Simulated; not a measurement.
Crystal: Mo2C.

```
CELL_PARAMETERS angstrom
3.05605 0.00000 0.00000
-1.52802 2.64662 0.00000
0.00000 0.00000 4.63896
ATOMIC_POSITIONS crystal
Mo 0.66667 0.33333 0.75023
Mo 0.33333 0.66667 0.24977
C 0.00000 0.00000 0.50000
```

The cell comes from a database or a generator and needn't be the stable form of this composition.

| Item | Value |
| --- | --- |
| Program | unnamed code |
| Task | relaxation of cell and atoms |
| Functional | PBE0 |
| Potentials or basis | built-in PAW |
| Cutoff | 420 eV (not typed: the program's choice for these potentials) |
| k mesh | 6 × 6 × 4 |
| Occupations | fermi-dirac, width 0.05 eV |
| Spin | no spin polarisation |

At the start: volume 12.51 Å³/atom.

Question: Where does the relaxation end?

Answer: It ends after 6 steps and the volume is 12.25 Å³/atom (-2.1 %); space group P-3m1 (No. 164, to 0.05 Å).

Step by step:
| step | energy change (eV) | largest force (eV/Å) | volume (Å³) |
| --- | --- | --- | --- |
| 1 | 0.0000 | 0.4900 | 37.52 |
| 2 | -0.0111 | 0.2045 | 36.12 |
| 3 | -0.0223 | 0.0210 | 36.78 |
| 4 | -0.0225 | 0.0051 | 36.75 |
| 5 | -0.0225 | 0.0000 | 36.75 |
| 6 | -0.0218 | 0.0001 | 36.75 |

Final structure:
```
Mo C
1.0
     3.03134    0.00000    0.00000
    -1.51567    2.62521    0.00000
     0.00000    0.00000    4.61786
Mo C
2 1
Direct
  0.66667 0.33333 0.74876
  0.33333 0.66667 0.25124
  0.00000 0.00000 0.50000
```

Caveat: the k mesh is coarse (spacing up to 0.40 Å⁻¹), so the values aren't converged, least of all with exact exchange; the plane-wave basis is chosen anew once the cell has moved, so the energies of steps on either side of that aren't comparable; the PAW data sets come from PBE, with cores solved anew for the run's functional, which leaves a small shift of forces and pressure.

Cost: the PBE0 cell relaxation behind this (3 atoms in its input) took 98 s of wall time on one NVIDIA H100 GPU, with 2 threads of AMD EPYC 7R13 (Zen 3). The host was shared, so the time is rough. The program was a development build.
